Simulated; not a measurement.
Input and command of a calculation (plane waves; scalar-relativistic PAW potentials unless the input names others):

```yaml
crystal:
  lattice:
    - [0.0, 2.7527210301, 2.7527210301]
    - [2.7527210301, 0.0, 2.7527210301]
    - [2.7527210301, 2.7527210301, 0.0]
  atoms:
    - { symbol: Ga, position: [0.0, 0.0, 0.0] }
    - { symbol: P, position: [0.25, 0.25, 0.25] }
basis:
  ecutwfc: 420
kpoints:
  mp_grid: { grid: [1, 1, 1] }
hamiltonian:
  xc: pbe
scf:
  occupations: { method: gaussian, width: 0.02 }
  max_iter: 75
output:
  forces: true
  eigenvalues: true
  stress: true
```

```bash
dft run input.yaml --threads 2 --pin off --max-ram 5120MiB --backend cpu --events-out ev --progress --plain --runs-dir out
```

Abridged log:
```
Basis set: ecut = 420 eV, 869 PW (Γ), exchange–correlation on 54×54×54 points (8 copies of the dense FFT grid, shifted against one another)
Bands: 13, of which v1, the nominal top of the filled ones, is band 9 counted from 1 (8 counted from 0)
Symmetry: 24 space group operations
k-points: 1
SCF iter   1: F=—  HF=-4524.023317 eV  |F-HF|=—  |Δ(HF+E_count)|=         —  Δρ=8.16e-2  dr2=3.92e0  ethr=1.77e-3  ⟨swp⟩=6.0  Hψ=89  notcnv=0
SCF iter   2: F=—  HF=-4523.007520 eV  |F-HF|=—  |Δ(HF+E_count)|=    1.02e0  Δρ=3.70e-2  dr2=5.24e-1  ethr=1.77e-3  ⟨swp⟩=4.0  Hψ=36  notcnv=0
SCF iter   3: F=—  HF=-4522.917530 eV  |F-HF|=—  |Δ(HF+E_count)|=   9.00e-2  Δρ=1.43e-2  dr2=7.15e-2  ethr=1.77e-3  ⟨swp⟩=3.0  Hψ=24  notcnv=0
SCF iter   4: F=—  HF=-4522.919998 eV  |F-HF|=—  |Δ(HF+E_count)|=   2.47e-3  Δρ=6.64e-3  dr2=9.60e-3  ethr=3.97e-4  ⟨swp⟩=3.0  Hψ=27  notcnv=0
SCF iter   5: F=—  HF=-4522.920743 eV  |F-HF|=—  |Δ(HF+E_count)|=   7.46e-4  Δρ=1.19e-3  dr2=2.67e-4  ethr=5.34e-5  ⟨swp⟩=3.0  Hψ=27  notcnv=0
SCF iter   6: F=—  HF=-4522.920963 eV  |F-HF|=—  |Δ(HF+E_count)|=   2.19e-4  Δρ=2.33e-4  dr2=1.96e-5  ethr=1.49e-6  ⟨swp⟩=2.0  Hψ=21  notcnv=0
SCF iter   7: F=—  HF=-4522.920962 eV  |F-HF|=—  |Δ(HF+E_count)|=   8.01e-7  Δρ=1.55e-5  dr2=1.19e-7  ethr=1.09e-7  ⟨swp⟩=3.0  Hψ=26  notcnv=0
SCF iter   8: F=—  HF=-4522.920962 eV  |F-HF|=—  |Δ(HF+E_count)|=   5.50e-9  Δρ=8.04e-6  dr2=3.60e-8  ethr=5.56e-10  ⟨swp⟩=7.0  Hψ=72  notcnv=0
SCF iter   9: F=-4522.920962 eV  HF=-4522.920962 eV  |F-HF|=2.98e-8  |Δ(HF+E_count)|=   5.09e-8  Δρ=3.02e-6  dr2=4.74e-9  ethr=2.00e-10  ⟨swp⟩=4.0  Hψ=44  notcnv=0
SCF 1 converged in 9 iterations: F = -4522.920962 eV  dr2 = 4.74e-9
SCF converged after 9 iterations
Free energy (F): -4522.920962 eV
Harris-Foulkes:  -4522.920962 eV  (|F-HF|=2.98e-8)
Internal energy: -4522.920962 eV  (E = F + TS)
E sigma→0 (E₀):  -4522.920962 eV
Fermi energy:    8.715548 eV
--- Forces (eV/Å), atoms counted from 1 ---
  atom   1  Ga     0.00000000     0.00000000     0.00000000
  atom   2  P      0.00000000     0.00000000     0.00000000
--- Stress (GPa, compression-positive) ---
       46.113168       0.000000       0.000000
        0.000000      46.113168       0.000000
        0.000000       0.000000      46.113168
  P = ⅓ Tr σ = 46.1132 GPa (461.132 kbar)
```

**Question.** What is wrong with this input?

**Answer.** The fault is one k-point for a small cell (kpoints.mp_grid.grid: [8, 8, 8] → [1, 1, 1], the first being the value of the sound run). Setting it back cures it. The run converged all the same, with an energy at zero smearing 8.3 eV/atom above the reference's, pressure 46.11 GPa, largest force 0.000 eV/Å, gap on the mesh 1.28 eV, so convergence alone doesn't show that an input is right. A reference run on usual settings, whose relaxation ended at this geometry, converged, and the end of its own relaxation has pressure 0.03 GPa, largest force 0.000 eV/Å, gap on the mesh 1.58 eV.

The run took 0.34 s on 2 threads of Arm Neoverse V1, with other jobs on the host, peak memory 0.26 GiB.